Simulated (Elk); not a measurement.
# ZnS (Wurtzite-2H) (P6_3mc) in Elk: runs at scaled volumes, part 2 of 2

Elk 11.2.3 (patched build).

## (4) Equation of state, PBEsol, 19.21 Å³/atom (volume scaled by 0.98)

Contents of elk.in:

```
tasks
  0

xctype
  22

rgkmax
  10.0

gmaxvr
  20.0

lmaxapw
  10

lmaxo
  10

nrmtscf
  1.5

nxlo
  2

lorbcnd
  .true.

nempty
  8

epspot
  1e-06

epsengy
  1e-05

maxscl
  120

stype
  3

swidth
  0.001837466

tforce
  .true.

sppath
  './'

avec
  7.15341093703 0.00000000000 0.00000000000
  -3.57670546861 6.19503559518 0.00000000000
  0.00000000000 0.00000000000 11.70148616686

atoms
  2
  'Zn.in'
  2
  0.6666666667 0.3333333333 0.5000000000   0.000 0.000 0.000
  0.3333333333 0.6666666667 0.0000000000   0.000 0.000 0.000
  'S.in'
  2
  0.6666666667 0.3333333333 0.8850000000   0.000 0.000 0.000
  0.3333333333 0.6666666667 0.3850000000   0.000 0.000 0.000

ngridk
  8 8 5
```

Contents of Zn.in:

```
 'Zn'                                       : spsymb
 'zinc'                                     : spname
  -30.0000                                  : spzn
   119233.3130                              : spmass
  0.365148E-06    2.1300    37.9880    500    : rminsp, rmt, rmaxsp, nrmt
  10                                        : nstsp
   1   0   1   2.00000  T                   : nsp, lsp, ksp, occsp, spcore
   2   0   1   2.00000  T
   2   1   1   2.00000  T
   2   1   2   4.00000  T
   3   0   1   2.00000  T
   3   1   1   2.00000  F
   3   1   2   4.00000  F
   3   2   2   4.00000  F
   3   2   3   6.00000  F
   4   0   1   2.00000  F
   1                                        : apword
    0.1500   0  F                           : apwe0, apwdm, apwve
   0                                        : nlx
   5                                        : nlorb
   0   2                                    : lorbl, lorbord
    0.1500   0  F                           : lorbe0, lorbdm, lorbve
    0.1500   1  F
   1   2                                    : lorbl, lorbord
    0.1500   0  F                           : lorbe0, lorbdm, lorbve
    0.1500   1  F
   2   2                                    : lorbl, lorbord
    0.1500   0  F                           : lorbe0, lorbdm, lorbve
    0.1500   1  F
   1   2                                    : lorbl, lorbord
    0.1500   0  F                           : lorbe0, lorbdm, lorbve
   -3.0221   0  T
   2   2                                    : lorbl, lorbord
    0.1500   0  F                           : lorbe0, lorbdm, lorbve
   -0.3778   0  T
```

Contents of S.in:

```
 'S'                                        : spsymb
 'sulphur'                                  : spname
  -16.0000                                  : spzn
   58450.91931                              : spmass
  0.500000E-06    1.9500    35.5775    400    : rminsp, rmt, rmaxsp, nrmt
   7                                        : nstsp
   1   0   1   2.00000  T                   : nsp, lsp, ksp, occsp, spcore
   2   0   1   2.00000  T
   2   1   1   2.00000  T
   2   1   2   4.00000  T
   3   0   1   2.00000  F
   3   1   1   2.00000  F
   3   1   2   2.00000  F
   1                                        : apword
    0.1500   0  F                           : apwe0, apwdm, apwve
   0                                        : nlx
  4    : nlorb
   0   2                                    : lorbl, lorbord
    0.1500   0  F                           : lorbe0, lorbdm, lorbve
    0.1500   1  F
   1   2                                    : lorbl, lorbord
    0.1500   0  F                           : lorbe0, lorbdm, lorbve
    0.1500   1  F
   0   2                                    : lorbl, lorbord
    0.1500   0  F                           : lorbe0, lorbdm, lorbve
   -0.6346   0  T
   2   2
    0.3000   0  F
    0.3000   1  F
```

Potentials or basis: APW+lo converged.

Command:

```sh
$ OMP_NUM_THREADS=4 elk
```

INFO.OUT:

```text
┌─────────────────────────┐
│ Elk code version 11.2.3 │
└─────────────────────────┘

All units are atomic (Hartree, Bohr, etc.)

┌─────────────────────────────────────────────────┐
│ Ground-state run starting from atomic densities │
└─────────────────────────────────────────────────┘

Lattice vectors :
   7.153410937       0.000000000       0.000000000
  -3.576705469       6.195035595       0.000000000
   0.000000000       0.000000000       11.70148617

Reciprocal lattice vectors :
  0.8783481562      0.5071145444      -0.000000000
   0.000000000       1.014229089       0.000000000
   0.000000000      -0.000000000      0.5369561795

Unit cell volume      :    518.5587944
Brillouin zone volume :   0.4783453991

Muffin-tin inner radius fraction :   0.1000000000E-01

Nuclei treated as point charges

Species : 1 (Zn)
 parameters loaded from : Zn.in
[... 278 lines left out ...]
  species : 2 (S)
   atom 1                    :    13.76445223     (  0.3736365030E-03)
   atom 2                    :    13.76445223     (  0.3736365030E-03)
 total in muffin-tins        :    84.38820042
 total calculated charge     :    91.99844125
 total charge                :    92.00000000
 error                       :   0.1558753622E-02

┌──────────────────────────────┐
│ Self-consistent loop stopped │
└──────────────────────────────┘

Warning : core states of species 1 leak from the muffin-tin :   0.4075318966E-03

Warning : core states of species 2 leak from the muffin-tin :   0.3736365030E-03

Wrote STATE.OUT

Warning : forces can be off the total's slope at a low rgkmax or by a GGA

Forces :
 species :    1 (Zn)
  atom :    1
   Hellmann-Feynman          :     0.00000000    0.00000000   -0.03185637
   IBS                       :    -0.00000000   -0.00000000    0.03829130
   total force               :     0.00000000   -0.00000000    0.00643492
   total magnitude           :     0.00643492
  atom :    2
   Hellmann-Feynman          :    -0.00000000   -0.00000000   -0.03185637
   IBS                       :     0.00000000    0.00000000    0.03829130
   total force               :    -0.00000000    0.00000000    0.00643492
   total magnitude           :     0.00643492
 species :    2 (S)
  atom :    1
   Hellmann-Feynman          :     0.00000000   -0.00000000   -0.03174152
   IBS                       :     0.00000000    0.00000000    0.02530660
   total force               :     0.00000000    0.00000000   -0.00643492
   total magnitude           :     0.00643492
  atom :    2
   Hellmann-Feynman          :     0.00000000   -0.00000000   -0.03174152
   IBS                       :     0.00000000    0.00000000    0.02530660
   total force               :     0.00000000   -0.00000000   -0.00643492
   total magnitude           :     0.00643492
```

Wall time 16 min (4 threads of Arm Neoverse V2, shared host); peak memory 0.9 GiB.

What came out:

| Property | Result |
| --- | --- |
| Free energy | -119367.7609 eV |
| Largest force | 0.331 eV/Å |
| Band gap on the k mesh | 2.20 eV, direct |

Caveat: forces at this basis size can be off by some per cent; some core charge leaks from the spheres.

## (5) Equation of state, PBEsol, 19.60 Å³/atom

Changes to elk.in since step 4:

```diff
@@ -52,5 +52,5 @@
 avec
-  7.15341093703 0.00000000000 0.00000000000
-  -3.57670546861 6.19503559518 0.00000000000
-  0.00000000000 0.00000000000 11.70148616686
+  7.20174626095 0.00000000000 0.00000000000
+  -3.60087313047 6.23689521355 0.00000000000
+  0.00000000000 0.00000000000 11.78055266092
```

Zn.in is that of step 4.

S.in is that of step 4.

Command:

```sh
$ OMP_NUM_THREADS=4 elk
```

Wall time 17 min (4 threads of Arm Neoverse V2, shared host); peak memory 0.93 GiB.

The run converged. Its results:

```yaml
Free_energy: -119367.7558 eV
Largest_force: 0.306 eV/Å
Band_gap_on_the_k_mesh: 2.11 eV, direct
```

Caveat: forces at this basis size can be off by some per cent; some core charge leaks from the spheres.
